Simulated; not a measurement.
# YTe: do energies and stresses tell the same story?

All numbers below come from DFT PBEsol, scalar-relativistic, plane waves, PAW.

Plane waves to 420 eV, a k mesh through Γ of 12×12×12 on the computed 2-atom cell and Gaussian smearing (0.10 eV); no spin polarisation.

Relaxed cell: Fm-3m, a = 6.080 Å, b = 6.080 Å, c = 6.080 Å, α = 90.00°, β = 90.00°, γ = 90.00°, 2 atoms in the primitive cell. Whether it is the stable form of this composition wasn't checked.

Energies at zero smearing and pressures from the stress tensor, at volumes with shape and atoms relaxed:
```json
{"V (Å³/atom)": "24.718", "E − E(first) (meV/atom)": "0.00", "P (GPa)": "11.59"}
{"V (Å³/atom)": "25.561", "E − E(first) (meV/atom)": "-51.13", "P (GPa)": "7.96"}
{"V (Å³/atom)": "26.403", "E − E(first) (meV/atom)": "-84.61", "P (GPa)": "4.87"}
{"V (Å³/atom)": "27.246", "E − E(first) (meV/atom)": "-103.08", "P (GPa)": "2.24"}
{"V (Å³/atom)": "28.089", "E − E(first) (meV/atom)": "-108.75", "P (GPa)": "-0.01"}
{"V (Å³/atom)": "28.931", "E − E(first) (meV/atom)": "-103.51", "P (GPa)": "-1.91"}
{"V (Å³/atom)": "29.774", "E − E(first) (meV/atom)": "-89.00", "P (GPa)": "-3.54"}
{"V (Å³/atom)": "30.898", "E − E(first) (meV/atom)": "-57.56", "P (GPa)": "-5.33"}
```

**Question.** Check P = −dE/dV between neighbouring volumes, and get the bulk modulus from the pressures alone.

**Answer.** With 1 eV/Å³ = 160.2 GPa:
```
middle V (Å³/atom)  −ΔE/ΔV (GPa) mean P (GPa)
            25.139         9.721         9.773
            25.982         6.366         6.412
            26.825         3.510         3.551
            27.667         1.078         1.114
            28.510        -0.995        -0.961
            29.353        -2.760        -2.727
            30.336        -4.483        -4.437
```

The two differ by 0.05 GPa at most. The mean of two end pressures misses the average over a step by about ΔV² P″/12, up to 0.05 GPa here; with that taken off 0.01 GPa remains. Around V = 28.089 Å³/atom, the two neighbours give B = −V ΔP/ΔV = 28.089 × 4.15 / 1.685 = 69.2 GPa, against B0 = 68.9 GPa from the Birch–Murnaghan fit of the energies.

Wall time of the runs with 2 atoms in the input, where recorded: PBEsol single point (8 runs), 3 to 19 s each; PBEsol cell relaxation, 15 s. They ran on one thread of Arm Neoverse V2. Launch command: `dft run input.yaml --threads 1 --pin off --max-ram 2560MiB --backend cpu --events-out ev --progress --plain --runs-dir out`. This isn't a like-for-like benchmark. The hosts were shared, and the program was a development build.
